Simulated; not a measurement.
Clean, relaxed (110) surface of Ti, space group P6/mmm (No. 191) (top face towards +c; atoms held fixed, by place in the list: 1, 2, 3, 4, 5, 6):

```
Ti
1.0
     2.79879    0.00000    0.00000
     0.00000    7.82071    0.00000
     0.00000    0.00000   23.77294
Ti
12
Direct
  0.00000 0.50000 0.35755
  0.50000 0.16667 0.35755
  0.50000 0.83333 0.35755
  0.00000 0.00000 0.45252
  0.50000 0.66667 0.45252
  0.50000 0.33333 0.45252
  0.00000 0.50000 0.55218
  0.50000 0.16604 0.55003
  0.50000 0.83396 0.55003
  0.00000 0.00000 0.63628
  0.50000 0.66382 0.64132
  0.50000 0.33618 0.64132
```

Level of theory: DFT PBEsol, scalar-relativistic, plane waves, PAW. Plane waves to 420 eV, a k mesh through Γ of 10×4×1 on the computed 12-atom cell and Gaussian smearing (0.10 eV); no spin polarisation. The cell repeats along c with a dipole correction in the vacuum.

H (atom) is adsorbed on the top face, one adsorbate per 21.9 Å², and relaxed from 3 starting sites (fractions of a and b). The adsorption energy is E(slab + adsorbate) − E(slab) − E(free adsorbate, spin-polarised where open-shell). Heights count from the highest slab atom after relaxation. Δφ is the top face's. Δp counts per cell along +c. Bonded neighbours lie within 1.25 times the sum of covalent radii (1.35 for H) and, on that scale, within 12 % of the closest. With the adsorbate the cell is lengthened along c to keep the vacuum.

| start | ends at | E_ads (eV) | height (Å) | shortest contact | Δφ (eV) | Δp (e·Å) |
| --- | --- | --- | --- | --- | --- | --- |
| top (Ti) at (0.50, 0.66) | (0.50, 0.50), 2 bonded neighbours (Ti) | -3.07 | 1.37 | H–Ti 1.88 Å | +0.20 | -0.024 |
| hollow (Ti-Ti-Ti) at (0.00, 0.78) | (0.00, 0.79), 3 bonded neighbours (Ti) | -3.55 | 0.97 | H–Ti 1.94 Å | +0.02 | -0.003 |
| bridge (Ti-Ti) at (0.25, 0.83) | (0.00, 0.79), 3 bonded neighbours (Ti) | -3.55 | 0.97 | H–Ti 1.94 Å | +0.02 | -0.003 |

Among the sites tried, the lowest end comes from the bridge (Ti-Ti) at (0.25, 0.83) start; the hollow (Ti-Ti-Ti) at (0.00, 0.78) start ended within 0.02 eV of it, though not always at the same place; other sites may lie lower.

Each end is the local minimum or symmetric point that its start leads to. This isn't the usual crystal structure of Ti. The slab is only 6.8 Å thick, so the energies aren't converged with thickness.

Cost: 4 runs of about 57 core-minutes in all, on Intel Xeon Processor @ 2.70GHz (shared hosts).